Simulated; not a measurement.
# Zn3P2: structure and electronic properties

An exercise on one series of results from a longer session: the logs are not shown, and one member is left open.

Computed with an electronic-structure code (DFT PBEsol, scalar-relativistic, plane waves, PAW, unless a step's input says otherwise).

## The starting structure

The structure is cubic, space group Pn-3m (No. 224). Conventional cell: a = 5.680 Å, b = 5.680 Å, c = 5.680 Å, α = 90.00°, β = 90.00°, γ = 90.00°. Around Zn (site symmetry -42m) lie 4 P at 2.46 Å. P (site symmetry -3m) has 6 Zn at 2.46 Å in its first shell of neighbours.

As a file:

```cif
data_structure
_symmetry_space_group_name_H-M 'P 1'
_symmetry_Int_Tables_number 1
_cell_length_a 5.6800
_cell_length_b 5.6800
_cell_length_c 5.6800
_cell_angle_alpha 90.000
_cell_angle_beta 90.000
_cell_angle_gamma 90.000
_cell_volume 183.25
loop_
_atom_site_label
_atom_site_type_symbol
_atom_site_fract_x
_atom_site_fract_y
_atom_site_fract_z
_atom_site_occupancy
Zn1 Zn 0.00000 0.50000 0.50000 1
Zn2 Zn 0.00000 0.50000 0.00000 1
Zn3 Zn 0.50000 0.00000 0.50000 1
Zn4 Zn 0.00000 0.00000 0.50000 1
Zn5 Zn 0.50000 0.00000 0.00000 1
Zn6 Zn 0.50000 0.50000 0.00000 1
P1 P 0.25000 0.25000 0.25000 1
P2 P 0.25000 0.75000 0.75000 1
P3 P 0.75000 0.75000 0.25000 1
P4 P 0.75000 0.25000 0.75000 1
```

The structure comes from the Crystallography Open Database.

The first run:

(A quick probe on a coarse mesh, which set the mesh and smearing, is not shown.)

Input file input.yaml:

```yaml
crystal:
  lattice:
    - [5.68, 0.0, 0.0]
    - [0.0, 5.68, 0.0]
    - [0.0, 0.0, 5.68]
  atoms:
    - { symbol: Zn, position: [0.0, 0.5, 0.5] }
    - { symbol: Zn, position: [0.0, 0.5, 0.0] }
    - { symbol: Zn, position: [0.5, 0.0, 0.5] }
    - { symbol: Zn, position: [0.0, 0.0, 0.5] }
    - { symbol: Zn, position: [0.5, 0.0, 0.0] }
    - { symbol: Zn, position: [0.5, 0.5, 0.0] }
    - { symbol: P, position: [0.25, 0.25, 0.25] }
    - { symbol: P, position: [0.25, 0.75, 0.75] }
    - { symbol: P, position: [0.75, 0.75, 0.25] }
    - { symbol: P, position: [0.75, 0.25, 0.75] }
basis:
  ecutwfc: 420
kpoints:
  mp_grid: { grid: [6, 6, 6] }
hamiltonian:
  xc: pbesol
scf:
  occupations: { method: gaussian, width: 0.1 }
output:
  forces: true
  stress: true
  eigenvalues: true
  write_density: true
  write_potential: true
  elf: true
  volumetric_format: npy
relax:
  adjacent_minimum: "off"
  f_tol: 0.005
  max_steps: 80
  cell: { stress_tol: 0.05 }
```

Launch:

```
dft run input.yaml --threads 2 --pin off --max-ram 5120MiB --backend cpu --events-out ev --progress --plain --runs-dir out
```

Among the steps run: Relaxing cell and atoms; Bands, states and charges; Volume × 0.97; The cell scaled to 1.03 of its volume; The cell scaled to 0.94 of its volume; The cell scaled to 1.06 of its volume.

One of the session's tables, all rows but one given; the rest of the session is left out.

It belongs to the step «Equation of state». 

```
volume (Å³/atom)  energy above the lowest point (meV/atom)  pressure (GPa)
          16.660                                      18.1            5.80
          17.192                                       4.2            2.64
          17.723                                       0.0           -0.01
          18.255                                         ?               ?
          18.787                                      14.5           -4.11
```

Estimate the missing values for volume (Å³/atom) = 18.255.

Worked estimate for «energy above the lowest point (meV/atom)». A straight line through the neighbours (17.723, 0.0) and (18.787, 14.5) gives 0.0 + (14.5 − 0.0) × (18.255 − 17.723) / (18.787 − 17.723) = 7.2; a parabola fitted to 3 rows on both sides gives 3.4.

As computed: energy above the lowest point (meV/atom): 3.9; pressure (GPa): -2.23. In «energy above the lowest point (meV/atom)» the line misses by +3.3 and the parabola by -0.5.

Wall times with 10 atoms in the input, where recorded: PBEsol single point (6 runs), 1.7 to 47 s each; PBEsol cell relaxation, 14 s. They ran on 2 threads of AMD EPYC 9R45 (Zen 5). Each time covers all that its run computed. The hosts were shared with other jobs. The program was a development build.
